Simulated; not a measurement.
# Ta3Ru: comparing deformations

Theory: DFT PBEsol, scalar-relativistic, plane waves, PAW. Settings: plane waves to 420 eV, k-mesh 18×18×6 (Γ-centred), Gaussian smearing 0.15 eV. Spin–orbit coupling is left out, which can shift energies with elements as heavy as these. No spin polarisation. Energies are free energies at this smearing, counted from the undisturbed cell; pressure is positive in compression.

Reference structure (relaxed at this level; with this scan's settings it stands at 0.1 GPa; it needn't be the usual structure):

```
Ta Ru
1.0
     1.63462   -2.31805    0.00000
     1.63462    2.31805    0.00000
     0.00000    0.00000    8.74577
Ta Ru
3 1
Direct
  0.50000 0.50000 0.76355
  0.00000 0.00000 0.50000
  0.50000 0.50000 0.23645
  0.00000 0.00000 0.00000
```

The cell is strained by ε times a Voigt pattern (xx, yy, zz, yz, xz, xy; engineering shear) with fractional coordinates fixed. τ = (1/V0) dE/dε comes from the stress tensor. Of each scan, only the three points used here are listed.

```csv
pattern,ε,τ (GPa)
"(0, 0, 0, 0, 1, 0)",-0.0250,-2.86
"(0, 0, 0, 0, 1, 0)",0.0000,0.00
"(0, 0, 0, 0, 1, 0)",0.0250,2.86
"(1, 1, 0, 0, 0, 0)",-0.0100,-10.42
"(1, 1, 0, 0, 0, 0)",0.0000,-0.16
"(1, 1, 0, 0, 0, 0)",0.0050,4.69
"(0, 0, 1, 0, 0, 0)",-0.0150,-5.95
"(0, 0, 1, 0, 0, 0)",0.0000,-0.12
"(0, 0, 1, 0, 0, 0)",0.0150,5.24
```

Question: Which constants do the scans give, and which deformation costs least for the same size of strain tensor?

Answer: The slope dτ/dε at zero (parabola through three points) is pᵀCp: (0, 0, 0, 0, 1, 0) gives C55 = 114 GPa; (1, 1, 0, 0, 0, 0) gives C11 + C22 + 2 C12 = 988 GPa; (0, 0, 1, 0, 0, 0) gives C33 = 373 GPa. The size of the strain tensor, ε:ε, is ε² times 0.5, 2.0, 1.0. Per unit of it the stiffnesses are 229, 494, 373 GPa, so (0, 0, 0, 0, 1, 0) is the softest of these: at ε:ε = (1 %)² the quadratic term costs 1.18 meV/atom against 2.55 for the stiffest. These are clamped-ion values.

Forces appear on the atoms along this scan, and letting them relax would lower the energy and soften the response. In a metal these slopes depend on the k mesh and the smearing.

Time and hardware: 29 of the runs behind this (PBEsol single point; inputs of 4 atoms) needed 16 to 47 s of wall time each (median 23 s), on 1 to 2 threads of Arm Neoverse V1 or Intel Xeon Platinum 8488C (Sapphire Rapids). Launch command of the longest: `dft run input.yaml --threads 1 --pin off --max-ram 2560MiB --backend cpu --events-out ev --progress --plain --runs-dir out`. The hosts were shared, so the times are rough. The program was a development build.
